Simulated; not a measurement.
Crystal: TaS2.

```xyz
6
Lattice="3.3385 0.0000 0.0000 -1.6693 2.8912 0.0000 0.0000 0.0000 12.5511" Properties=species:S:1:pos:R:3 pbc="T T T"
Ta    0.0000    0.0000    9.4133
Ta    0.0000    0.0000    3.1378
S     0.0000    1.9275    4.6874
S     1.6693    0.9637   10.9630
S     1.6693    0.9637    7.8637
S     0.0000    1.9275    1.5881
```

The cell is a database's computed one.

- Program: an electronic-structure code
- Task: relaxation of cell and atoms
- Functional: BLYP
- Potentials or basis: built-in PAW
- Cutoff: 420 eV (not typed: the program's choice for these potentials)
- k mesh: 9 × 9 × 3
- Occupations: fermi-dirac, width 0.05 eV
- Spin: no spin polarisation

At the start: volume 20.19 Å³/atom.

**Question.** How do energy, volume and symmetry change on relaxing?

**Answer.** It ends after 23 steps and the volume is 31.08 Å³/atom (+53.9 %); space group P6_3/mmc (No. 194, to 0.05 Å).

Step by step:
| step | energy change (eV) | largest force (eV/Å) | volume (Å³) |
| --- | --- | --- | --- |
| 1 | 0.0000 | 0.5108 | 121.15 |
| 2 | -0.0640 | 0.3306 | 139.26 |
| 3 | -0.2032 | 0.0265 | 136.03 |
| 4 | -0.2175 | 0.0010 | 138.20 |
| 5 | -0.2283 | 0.0351 | 142.85 |
| 6 | -0.2324 | 0.0112 | 146.76 |
| 7 | -0.2329 | 0.0001 | 148.33 |
| 8 | -0.2329 | 0.0026 | 148.90 |
| 9 | -0.2468 | 0.0001 | 148.90 |
| 10 | -0.2531 | 0.0141 | 154.25 |
| 11 | -0.2578 | 0.0155 | 160.20 |
| 12 | -0.2591 | 0.0019 | 163.00 |
| 13 | -0.2598 | 0.0002 | 165.35 |
| 14 | -0.2600 | 0.0094 | 168.33 |
| 15 | -0.2597 | 0.0188 | 170.42 |
| 16 | -0.2598 | 0.0049 | 170.30 |
| 17 | -0.2599 | 0.0012 | 169.97 |
| 18 | -0.2665 | 0.0019 | 169.97 |
| 19 | -0.2684 | 0.0301 | 175.22 |
| 20 | -0.2695 | 0.0300 | 181.53 |
| 21 | -0.2696 | 0.0028 | 185.33 |
| 22 | -0.2695 | 0.0086 | 186.50 |
| 23 | -0.2725 | 0.0090 | 186.50 |

Final structure:
```
Ta S
1.0
     3.41106    0.00000    0.00000
    -1.70553    2.95406    0.00000
     0.00000    0.00000   18.50888
Ta S
2 4
Direct
  0.00000 0.00000 0.75000
  0.00000 0.00000 0.25000
  0.33333 0.66667 0.33452
  0.66667 0.33333 0.83452
  0.66667 0.33333 0.66548
  0.33333 0.66667 0.16548
```

Caveat: the volume moved by over 15 %; the plane-wave basis is chosen anew once the cell has moved, so the energies of steps on either side of that aren't comparable; this functional lacks dispersion, which binds the layers, so the pressure and a relaxed spacing across them are unreliable, and here the layers came unbound; the PAW data sets come from PBE, with cores solved anew for the run's functional, which leaves a small shift of forces and pressure.

Time and hardware: the BLYP cell relaxation behind this (6 atoms in its input) took 2.2 min of wall time on 2 threads of Intel Xeon at 2.5 GHz (Skylake/Cascade Lake), with a peak memory of 0.52 GiB. Launch command: `dft run input.yaml --threads 2 --pin off --max-ram 5632MiB --backend cpu --events-out ev --progress --plain --runs-dir out`. The host was shared, so the time is rough. The program was a development build.
